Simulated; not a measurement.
This script for a convergence test of the k-point mesh of GaAs, space group Pmm2 with the program through its Python package holds a mistake.

`gaas.cif`
```cif
data_GaAs
_cell_length_a 2.675063
_cell_length_b 5.269478
_cell_length_c 2.822100
_cell_angle_alpha 90.00000
_cell_angle_beta 90.00000
_cell_angle_gamma 90.00000
_symmetry_space_group_name_H-M 'P 1'
_symmetry_Int_Tables_number 1
loop_
_symmetry_equiv_pos_as_xyz
'x, y, z'
loop_
_atom_site_label
_atom_site_type_symbol
_atom_site_fract_x
_atom_site_fract_y
_atom_site_fract_z
Ga1 Ga    0.000000    0.500000    0.649387
As2 As    0.000000    0.000000    0.000613
```

The script, `gaas.py`:
```python
"""Convergence of GaAs with the k-point mesh."""

import warnings

import dft as az
from ase.io import read

warnings.simplefilter("ignore", az.DeckWarning)

atoms = read("gaas.cif")
system = az.Crystal.from_ase(atoms)

model = system.calculation()
model = model.occupations("fixed")
model = model.functional(az.Functional.PBE)

rows = []
for value in [1.0, 0.6, 0.4, 0.3]:
    summary = model.kpoints(spacing=value).run(threads=1).report
    rows.append((value, summary["free_energy_ev"] / len(summary["lattice"]["sites"]), summary["n_iterations"], summary["n_kpoints"]))

print("spacing (1/A)   F/atom (eV)    iterations      k-points")
for row in rows:
    print(f"{str(row[0]):>12s}  {row[1]:12.5f}  {row[2]:12d}  {row[3]:12d}")

# the last row is the reference
for row in rows[:-1]:
    shift = 1000 * (row[1] - rows[-1][1])
    print(f"{row[0]}: {shift:+.2f} meV/atom" + ("  (within 5 meV)" if abs(shift) < 5 else ""))
```

```console
$ python gaas.py
RunWarning: iter 1: σ=0 fill of 14 bands saw a band overlap (occupied 14.0277 eV > unoccupied 8.6853 eV) — on an unconverged iterate often a transient of an unconverged empty band; one that stands at the close is told there (band_overlap_at_count); if the run fails to converge, the spectrum is likely genuinely metallic at σ=0 — use a smearing of finite width or the tetrahedron method (which not every kind of run takes: see the entry of scf.occupations.method in the input reference), with at least one empty band (raise scf.n_extra_bands, or leave it out; where the count is already the smallest k-point's plane-wave count, raise basis.ecutwfc first)
RunWarning: the bands overlap at the fill by count (14 filled at each k-point of a channel): the highest filled level, 14.545715 eV at k-index 0, stands 5.5028 eV over the lowest empty one, 9.042891 eV at k-index 5, so that a fill of the lowest levels lies lower and no gap is reported. A metal, or a carrier in a host's bands, wants a smearing of finite width or the tetrahedron method (`scf.occupations.method`). A defect's level that its images broaden is meant whole, and this fill is then the right one; a shifted mesh or single k-points narrow the overlap
Traceback (most recent call last):
  File "gaas.py", line 19, in <module>
    summary = model.kpoints(spacing=value).run(threads=1).report
              ~~~~~~~~~~~~~~~~~~~~~~~~~~~~~~~~^^^^^^^^^^^
  ...
dft.NonConvergedError: did not converge after 100 iterations: dr2 = 2.64e-2 (threshold 1.00e-7), under the density mixer `msr1`, which `scf.mixing.algorithm: auto` chose by the deck's other keys (type `scf.mixing.algorithm: msr1` to keep it); at k-index 8, counted from 0 in this SCF's own list of k-points, the highest band that the last eigensolve's fill by count filled, 9.247740 eV, and the lowest that it left empty, 9.249400 eV, lay 1.660e-3 eV apart, the closest at any k-point: where those lie closer than the levels still move from one iteration to the next, and no symmetry of the run holds them equal, such a fill need not settle, and opposed starting moments at zero total moment, or else a narrow smearing, may settle it (`scf.occupations.method`, Limitations, in the input reference); raise `scf.max_iter`, which need not help a stalled SCF, or adjust the mixing (`scf.mixing`) or, under a smearing, its width (`scf.occupations.width`, in either direction: another width is another result); this SCF holds its density and magnetisation to the symmetry operations that it keeps, and cannot end on a state that breaks one of them: if the state sought breaks one, re-run with [...]
$ echo $?
1
```
(Warnings from the package without file and line, shortened, repeats left out; library frames cut from the traceback.)

What is wrong, and how is it mended?

The fault: fixed occupations, though the bands overlap at this level of theory. The change:

```diff
--- before
+++ after
@@ -13,3 +13,3 @@
 model = system.calculation()
-model = model.occupations("fixed")
+model = model.occupations("fermi_dirac", width=0.1)
 model = model.functional(az.Functional.PBE)
```

After the fix:

Running `python gaas.py` prints:
```text
spacing (1/A)   F/atom (eV)    iterations      k-points
         1.0   -4319.50365             8             8
         0.6   -4319.36551             8            18
         0.4   -4319.54964             8            32
         0.3   -4319.48114             7            75
1.0: -22.51 meV/atom
0.6: +115.63 meV/atom
0.4: -68.50 meV/atom
```

Notes:
- The structure comes from a database of computed cells and needn't be a stable or known phase.
- Shifts are counted from the finest mesh, which is itself no proven limit.
- The whole script took 9 s on 1 thread of Arm Neoverse V2, with other jobs on the host, peak memory 0.46 GiB.
